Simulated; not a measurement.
Input and output for ScAg: DFT, PBE, norm-conserving pseudopotentials, the program's default files, scalar-relativistic. This run: the series' base cell.

The base volume is that of a database entry, so it needn't be at zero pressure; the structure needn't be the stable phase, at rest or compressed.

Command: `dft run input.yaml --threads 1 --pin off --max-ram 2048MiB --backend cpu --events-out ev --progress --plain --runs-dir out` It took 9.2 s on 1 thread of Arm Neoverse V2, with other jobs on the host, peak memory 0.37 GiB.

```yaml
crystal:
  lattice:
    - [3.42110253, 0.0, 0.0]
    - [0.0, 3.42110253, 0.0]
    - [0.0, 0.0, 3.42110253]
  atoms:
    - { symbol: Sc, position: [0.5, 0.5, 0.5] }
    - { symbol: Ag, position: [0.0, 0.0, 0.0] }
kpoints:
  mp_grid: { grid: [11, 11, 11] }
scf:
  occupations: { method: fermi_dirac, width: 0.05 }
hamiltonian:
  xc: pbe
  pseudopotentials: { kind: nc }
output:
  forces: true
  stress: true
  eigenvalues: true
  populations: true
```

Output:

```
Engine: dft
Pseudopotentials: kind: nc
Pseudopotential: Sc, nc, valence charge 11, recommended cutoff 1061.244064 eV (normal), Sc.nc.paw (PseudoDojo's, or run here from an input of PseudoDojo's: the run reads no file of this project's for it)
Pseudopotential: Ag, nc, valence charge 19, recommended cutoff 960 eV (normal), Ag.nc.paw
Functional definition: PBE
  parameter kappa = 0.804
  parameter beta = 0.06672455060314922
  exchange = pbe_x(kappa = kappa, mu = beta*pi^2/3)
  correlation = pbe_c(beta = beta)
Crystal: 2 atoms, lattice volume = 40.040 Å³
Basis set: ecut = 1061.244064 eV, 3119 PW (Γ), exchange–correlation on 80×80×80 points (8 copies of the dense FFT grid, shifted against one another)
Bands: 19, of which v1, the nominal top of the filled ones, is band 15 counted from 1 (14 counted from 0)
Symmetry: 48 space group operations
Space group: Pm-3m (ITA 221), of the structure as read, at distance tolerance 3.4e-5 Å
k-points: 56 of 1331
Non-local potential: Sc, projectors of the file, l = 0: 2, l = 1: 2, l = 2: 2
Non-local potential: Ag, projectors of the file, l = 0: 2, l = 1: 2, l = 2: 2, l = 3: 1
Initial density: superposition of atomic densities (chi_scale 0.1, normalization cell, long waves kept (reshape's long-wave potential 0.00 eV rms))
Initial wavefunctions: pseudopotential atomic-orbital guess
Functional: x = pbe(κ = 0.804, μ = 0.2195149727645171), c = pbe(β = 0.06672455060314922)
SCF iter   1: F=—  HF=-5535.216023 eV  |F-HF|=—  |Δ(HF+E_count)|=         —  Δρ=1.84e-1  dr2=1.94e1  ethr=3.10e-3  ⟨swp⟩=5.0  Hψ=4328  notcnv=0
preconditioner: auto → Kerker (q_TF=auto, 2.600 Å⁻¹)  [metal: Δε(μ)=0.029 eV  Ē_g=3.748 eV  σ=0.050 eV  W_gap=0.14  n_scr=18 (ndim 8)  ℏωp=22.0 eV  f_vac=0.000  D(μ)=3.74/eV (n_scr^D=56)]
SCF iter   2: F=—  HF=-5532.642152 eV  |F-HF|=—  |Δ(HF+E_count)|=    2.57e0  Δρ=5.41e-2  dr2=6.82e-1  ethr=3.10e-3  ⟨swp⟩=3.1  Hψ=2745  notcnv=0
SCF iter   3: F=—  HF=-5532.484777 eV  |F-HF|=—  |Δ(HF+E_count)|=   1.57e-1  Δρ=2.18e-2  dr2=9.83e-2  ethr=2.27e-3  ⟨swp⟩=2.9  Hψ=2372  notcnv=0
SCF iter   4: F=—  HF=-5532.472452 eV  |F-HF|=—  |Δ(HF+E_count)|=   1.23e-2  Δρ=7.80e-3  dr2=3.30e-2  ethr=3.28e-4  ⟨swp⟩=3.2  Hψ=2847  notcnv=0
SCF iter   5: F=—  HF=-5532.466910 eV  |F-HF|=—  |Δ(HF+E_count)|=   5.54e-3  Δρ=2.62e-3  dr2=4.26e-3  ethr=1.10e-4  ⟨swp⟩=1.6  Hψ=1378  notcnv=0
SCF iter   6: F=—  HF=-5532.466221 eV  |F-HF|=—  |Δ(HF+E_count)|=   6.88e-4  Δρ=6.38e-4  dr2=2.79e-4  ethr=1.42e-5  ⟨swp⟩=2.1  Hψ=1442  notcnv=0
SCF iter   7: F=—  HF=-5532.466175 eV  |F-HF|=—  |Δ(HF+E_count)|=   4.59e-5  Δρ=2.00e-4  dr2=2.50e-5  ethr=9.30e-7  ⟨swp⟩=2.3  Hψ=1479  notcnv=0
SCF iter   8: F=—  HF=-5532.466169 eV  |F-HF|=—  |Δ(HF+E_count)|=   6.62e-6  Δρ=6.94e-5  dr2=3.69e-6  ethr=8.34e-8  ⟨swp⟩=2.3  Hψ=1578  notcnv=0
SCF iter   9: F=—  HF=-5532.466168 eV  |F-HF|=—  |Δ(HF+E_count)|=   7.33e-7  Δρ=2.17e-5  dr2=3.33e-7  ethr=1.23e-8  ⟨swp⟩=1.9  Hψ=1353  notcnv=0
SCF iter  10: F=-5532.466168 eV  HF=-5532.466168 eV  |F-HF|=2.81e-10  |Δ(HF+E_count)|=   6.09e-8  Δρ=2.36e-6  dr2=7.41e-10  ethr=3.33e-10  ⟨swp⟩=5.8  Hψ=4532  notcnv=0
SCF 1 converged in 10 iterations: F = -5532.466168 eV  dr2 = 7.41e-10
SCF converged after 10 iterations
Free energy (F): -5532.466168 eV
Harris-Foulkes:  -5532.466168 eV  (|F-HF|=2.81e-10)
Internal energy: -5532.450904 eV  (E = F + TS)
E sigma→0 (E₀):  -5532.458536 eV
Entropy (-TS):   -0.015264 eV (-7.632 meV/atom)
Fermi energy:    13.619015 eV
--- Per-component energies (eV) ---
  E_band       = -444.866270
  E_kinetic    = 1888.029564
  E_local      = -4436.527437  (includes V_loc(G=0)·N_el)
  E_nonlocal   = 47.568600
  E_hartree    = 1402.964424
  E_xc         = -850.915635
  E_vxc        = -749.864852  (∫ρ·V_xc dr)
  E_ewald      = -3583.570420
  E_smearing   = -0.015264  (= −TS)
  E_closure    = -0.000000  (closes the sum)
  Σ components = -5532.466168   (vs F -5532.466168, Δ=0.00e0)
--- Forces (eV/Å), atoms counted from 1 ---
  atom   1  Sc     0.00000000    -0.00000000    -0.00000000
  atom   2  Ag    -0.00000000     0.00000000     0.00000000
  max |Σ_I F_I| component: 5.25e-29 eV/Å
--- Stress (GPa, compression-positive) ---
        1.214830       0.000000      -0.000000
        0.000000       1.214830       0.000000
       -0.000000       0.000000       1.214830
  P = ⅓ Tr σ = 1.2148 GPa (12.148 kbar)
--- Band table (eV; the first three rows and the last of 56) ---
  k-point 0: bands = ["-78.9594", "-42.4184", "-42.4184", "-42.4184", "-36.5288", "-15.0734", "-15.0734", "-15.0734", "6.7920", "7.9202", "7.9202", "8.9176", "8.9176", "8.9176", "14.1260", "14.1260", "16.2211", "16.2211", "16.2211"]
  k-point 1: bands = ["-78.9594", "-42.4192", "-42.4183", "-42.4183", "-36.5279", "-15.0847", "-15.0726", "-15.0726", "6.9171", "7.9439", "7.9733", "8.8997", "8.8997", "8.9266", "14.0924", "14.1209", "16.0303", "16.0303", "16.2028"]
  k-point 2: bands = ["-78.9593", "-42.4215", "-42.4182", "-42.4182", "-36.5253", "-15.1148", "-15.0706", "-15.0706", "7.2713", "8.0089", "8.1354", "8.8526", "8.8526", "8.9512", "14.0005", "14.0219", "15.6163", "15.6163", "16.1537"]
  k-point 55: bands = ["-78.9583", "-42.4267", "-42.4267", "-42.4267", "-36.4968", "-15.1791", "-15.1791", "-15.1791", "8.2012", "8.2258", "8.2258", "9.4120", "9.4120", "12.2289", "12.4699", "12.4699", "16.6250", "16.6250", "17.4815"]
--- Löwdin populations: 2 sites ---
  site symbol       q [e]
     0     Sc     10.8441
     1     Ag     18.8036
  spilling = 0.011743 (of n_electrons = 30.000000)
```

populations.tsv:

```
# site	symbol	l	j	q
# orbitals = lowdin
# n_electrons = 30.000000
# spilling = 0.011743
0	Sc	0_3S	-	1.976506
0	Sc	0_4S	-	0.952637
0	Sc	1_3P	-	5.995630
0	Sc	2_3D	-	1.919299
1	Ag	0_4S	-	1.974992
1	Ag	0_5S	-	1.105580
1	Ag	1_4P	-	5.995192
1	Ag	2_4D	-	9.727870
```

The norm-conserving files are those that the library serves for this functional.
